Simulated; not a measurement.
## NaSn₂P₃O₁₂: a ladder of calculations

Cell of run 1: a Materials Project structure (computed, not necessarily an observed phase).

```cif
data_NaSn2P3O12
_symmetry_space_group_name_H-M 'R-3c:H'
_symmetry_Int_Tables_number 167
_cell_length_a 8.7552
_cell_length_b 8.7552
_cell_length_c 22.5506
_cell_angle_alpha 90.000
_cell_angle_beta 90.000
_cell_angle_gamma 120.000
loop_
_atom_site_label
_atom_site_type_symbol
_atom_site_symmetry_multiplicity
_atom_site_Wyckoff_symbol
_atom_site_fract_x
_atom_site_fract_y
_atom_site_fract_z
Na Na 6 b 0.0000 0.0000 0.0000
Sn Sn 12 c 0.0000 0.0000 0.6458
P P 18 e 0.0405 0.3738 0.9167
O13 O 36 f 0.3551 0.5001 0.0811
O25 O 36 f 0.9804 0.7929 0.8069
```

One atom of each set is listed; the run and its k-mesh use a cell of 36 atoms with edges of 9.06, 9.06, 9.06 Å.

All runs are DFT with the program (plane waves and PAW, scalar-relativistic unless spin–orbit coupling is named, Γ-centred meshes, Fermi–Dirac smearing where given) in this cell.

Run 1: PBE, atoms as given; 420 eV, 3×3×3 k-points, smearing 0.02 eV.
Run 2: r2SCAN, atoms as given; 500 eV, 3×3×3 k-points, smearing 0.02 eV.
Run 3: PBE, gradients read without the response of the cores, atoms as given; 420 eV, 3×3×3 k-points, smearing 0.02 eV.

| run | P V_zz (η) | O13 V_zz (η) | O25 V_zz (η) |
| --- | --- | --- | --- |
| 1 | 0.80 (0.06) | 11.76 (0.47) | 12.86 (0.21) |
| 2 | ? | ? | ? |
| 3 | 0.61 (0.02) | 12.10 (0.46) | 13.24 (0.20) |

V_zz in 10²¹ V/m²; 3 of the 5 sets of like atoms are followed.

Q: Estimate the row of run 2.

A: P: 0.72 (0.14); O13: 11.78 (0.46); O25: 12.82 (0.21). It lies nearest to run 1, from whose tensors on these sites it differs by 0.23 at most (largest principal value of the difference, on O25). Taken one at a time, the response of the cores moves the tensors on these sites by up to 0.38 (largest principal value of the change, on O25), the functional (r2SCAN with its higher cutoff) by 0.23 (O25).

Without spin–orbit coupling (the program notes it for Sn) the gradients can shift by some per cent, and by up to a factor of two, as the program warns. In run 2 the atoms aren't at the calculated equilibrium (largest force 0.35 eV/Å). The cell isn't the equilibrium one in run 2 (calculated pressure -5 GPa), and the entry's cell may itself be off.

Time and hardware: 3 timed runs behind this (inputs of 36 atoms) needed 32 to 57 s of wall time each, on one thread of Intel Xeon 6975P-C (Granite Rapids). Launch command: `dft run input.yaml --threads 1 --pin off --max-ram 2560MiB --backend cpu --events-out ev --progress --plain --runs-dir out`. The hosts were shared, and the program was a development build.
